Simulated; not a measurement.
Input of a run:

File input.yaml:

```yaml
crystal:
  lattice:
    - [5.1487, 0.0, 0.0]
    - [0.0, 5.2023, 0.0]
    - [-0.8477618041, 0.0, 5.2551587544]
  atoms:
    - { symbol: Zr, position: [0.2762, 0.4603, 0.709] }
    - { symbol: Zr, position: [0.7238, 0.9603, 0.791] }
    - { symbol: Zr, position: [0.7238, 0.5397, 0.291] }
    - { symbol: Zr, position: [0.2762, 0.0397, 0.209] }
    - { symbol: O, position: [0.0694, 0.1685, 0.8463] }
    - { symbol: O, position: [0.9306, 0.6685, 0.6537] }
    - { symbol: O, position: [0.9306, 0.8315, 0.1537] }
    - { symbol: O, position: [0.0694, 0.3315, 0.3463] }
    - { symbol: O, position: [0.449, 0.7441, 0.9792] }
    - { symbol: O, position: [0.551, 0.2441, 0.5208] }
    - { symbol: O, position: [0.551, 0.2559, 0.0208] }
    - { symbol: O, position: [0.449, 0.7559, 0.4792] }
hamiltonian:
  xc: pbe
  pseudopotentials: { kind: paw }
kpoints:
  mp_grid: { grid: [5, 5, 5] }
scf:
  occupations: { method: fermi_dirac, width: 0.05 }
output:
  forces: true
  stress: true
relax:
  f_tol: 0.01
  max_steps: 40
  cell: { stress_tol: 0.05 }
```

Potentials or basis: built-in PAW.

Run with:

```bash
$ dft run input.yaml --threads 4 --pin off --max-ram 11264MiB --backend cpu --events-out ev --progress --plain --runs-dir out
```

Problem. Predict the band gap on the k mesh.

Solution. 3.67 eV.

Problem. What does it give for the space group after relaxing (to 0.05 Å)?

Solution. P2_1/c (No. 14).

Forces on the atoms (eV/Å):
```
Zr  -0.001  0.000  0.000
Zr   0.001  0.000  0.000
Zr   0.001  0.000  0.000
Zr  -0.001  0.000  0.000
O    0.000  0.001 -0.002
O    0.000  0.001  0.002
O    0.000 -0.001  0.002
O    0.000 -0.001 -0.002
O    0.001  0.000  0.000
O   -0.001  0.000  0.000
O   -0.001  0.000  0.000
O    0.001  0.000  0.000
```

Caveat: odd divisions of the mesh miss points on the zone boundary, where band edges often lie, so the gap on the mesh can be too wide; the plane-wave basis is chosen anew once the cell has moved, so the energies of steps on either side of that aren't comparable. PBE usually gives volumes a little too large and moduli too small.

Cost: the PBE cell relaxation behind this (12 atoms in its input) took 57 s on 4 threads of Intel Xeon at 2.7 GHz, with a peak memory of 0.71 GiB. The host was shared, so the time is rough. The program was a development build.
